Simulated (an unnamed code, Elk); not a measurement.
CsCl: Fourier components of the all-electron density

```yaml
crystal:
  lattice:
    - [0.00000, 3.51000, 3.51000]
    - [3.51000, 0.00000, 3.51000]
    - [3.51000, 3.51000, 0.00000]
  atoms:
    - { symbol: Cs, position: [0.00000, 0.00000, 0.00000] }
    - { symbol: Cl, position: [0.50000, 0.50000, 0.50000] }
```

Atom numbers follow the list: Cs1, Cl2.

The cell is COD entry 9008620, as deposited and not checked against the literature; nothing was relaxed.

No spin–orbit coupling, which matters for the heavy atoms here.

These are results of DFT, PBE, all-electron APW+lo, Dirac cores, scalar-relativistic bands in Elk 11.2.3 with local patches, not measurements.

The runs use a Γ-centred 7×7×7 k mesh, Fermi–Dirac smearing of 0.0272 eV, R·Kmax = 8 on the mean sphere radius, lmax = 10, no spin polarisation; Elk's stock basis has no local orbital for empty d or f shells, so empty levels can lie too high; the unnamed code's LAPW agrees with Elk's plain run of this crystal within 0.15 eV in the gap (where the two part, Elk's levels and gaps are left out).

|F| is in electrons for the cell listed above (2 atoms), for atoms at rest (no thermal factor, no anomalous dispersion); h k l refer to that cell's reciprocal vectors, one member of each set of equal d and |F|.

```
  h k l  count   d (Å)  sin θ/λ (1/Å)  F modulus (e)
  1 1 1      8  4.0530          0.123          34.37
  0 1 1      6  3.5100          0.142              ?
  1 2 1     12  2.4819          0.201          55.81
  0 1 2     24  2.1166          0.236              ?
  2 0 0      8  2.0265          0.247          51.62
  2 2 0      6  1.7550          0.285          48.56
  3 1 1     24  1.6105          0.310          28.01
1 -1 -2     24  1.5697          0.319          46.18
  2 3 3     24  1.4330          0.349              ?
  3 1 3     24  1.3510          0.370          26.02
  0 0 3      8  1.3510          0.370          26.04
 0 2 -2     12  1.2410          0.403          41.25
```

Task: Fill in the row 2 3 3.

Result: |F| = 44.26 e.

Task: Fill in the row 0 1 1.

Result: |F| = 61.98 e.

Task: Fill in the row 0 1 2.

Result: |F| = 30.61 e.

Task: What is F(000)?

Result: The number of electrons in the cell, 72.

Wall time with 2 atoms in the input: unnamed code, 5.9 s, on one thread (processor not recorded). The unnamed code was a development build.
